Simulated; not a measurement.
**TaRu: equation of state with PBE0**

TaRu:

```
Ta Ru
1.0
     3.18700    0.00000    0.00000
     0.00000    3.18700    0.00000
     0.00000    0.00000    3.18700
Ta Ru
1 1
Direct
  0.50000 0.50000 0.50000
  0.00000 0.00000 0.00000
```

```
Program             : unnamed code
Task                : equation of state
Functional          : PBE0
Potentials or basis : built-in PAW
Cutoff              : 420 eV
Density cutoff      : 1680 eV
k mesh              : 6 × 6 × 6
Occupations         : fermi-dirac, width 0.05 eV
Spin                : no spin polarisation
```

```
Equilibrium volume : 15.60 Å³/atom (rough: see the caveat)
Bulk modulus       : 266 GPa (rough)
```

Energy against volume, from the lowest point:
```
volume (Å³/atom)  energy (meV/atom)
          15.214               6.96
          15.538               0.00
          15.861               1.96
          16.185              16.13
          16.509              40.18
          16.833              73.03
          17.156             113.77
```

All runs of the series together: 2.3 min on 2 threads of AMD EPYC 7R13 Processor (Zen 3), with other jobs on the host.

Caveat: the fit is doubtful: noisy points or a state that changes with volume; the PAW data sets were made with another functional, which shifts forces and pressure a little. The run has no spin-orbit coupling, so splittings on Ta are missing.
